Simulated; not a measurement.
# Zn2SeS under changes of volume

One of the cells (21.103 Å³/atom); the others are scaled copies at fixed shape and fractional positions:

```
Se Zn S
1.0
     1.95375    1.12800    6.38365
    -1.95375    1.12800    6.38365
     0.00000   -2.25600    6.38365
Se Zn S
1 2 1
Direct
  0.62453 0.62453 0.62453
  0.49638 0.49638 0.49638
  0.00374 0.00374 0.00374
  0.12535 0.12535 0.12535
```

The cell comes from a database or a generator and needn't be the stable form of this composition.

| Quantity | Value |
| --- | --- |
| Program | unnamed code |
| Functional | PBE |
| Potentials or basis | built-in PAW |
| Cutoff | 420 eV (not typed: the program's choice for these potentials) |
| k mesh | 8 × 8 × 8 |
| Occupations | fermi-dirac, width 0.05 eV |
| Spin | no spin polarisation |

```csv
volume (Å³/atom),energy over the lowest point (meV/atom),pressure (GPa),gap on the mesh (eV),largest force (eV/Å)
19.837,41.99,7.4,1.74,0.100
20.259,25.01,5.5,1.65,0.078
20.681,12.79,3.8,1.57,0.058
21.103,4.82,2.3,1.49,0.040
21.525,0.69,0.9,1.41,0.023
21.947,0.00,-0.3,1.33,0.009
22.369,?,?,?,?
```

Task: What does the run at 22.369 Å³/atom give?

Result: Energy over the lowest point 2.41 meV/atom; pressure -1.5 GPa; gap on the mesh 1.26 eV; largest force 0.017 eV/Å.

Worked out: A Birch-Murnaghan fit of order 3 (a polynomial in V^(-2/3)) to the other rows has its minimum at 21.82 Å³/atom with B0 = V·E''(V) = 63 GPa and B' = 4.5 at fixed shape and positions, which overstates the stiffness. It gives 2.41 meV/atom at 22.369 Å³/atom, against the run's 2.41, and -dE/dV = -1.5 GPa, against -1.5. A straight line through the other rows of the gap, of slope -4.03 eV per unit of ln V (its deformation potential), extrapolates to 1.25 eV, against the run's 1.26.

Energies are extrapolated to zero smearing.

A mesh can miss the band edges. Spin-orbit coupling on Se is left out.

Time and hardware: 7 timed runs behind this (PBE single point; inputs of 4 atoms) took 7.5 to 11 s of wall time each (median 10 s), on 2 threads of Arm Neoverse V1. Launch command: `dft run input.yaml --threads 2 --pin off --max-ram 5120MiB --backend cpu --events-out ev --progress --plain --runs-dir out`. The hosts were shared, and the program was a development build.
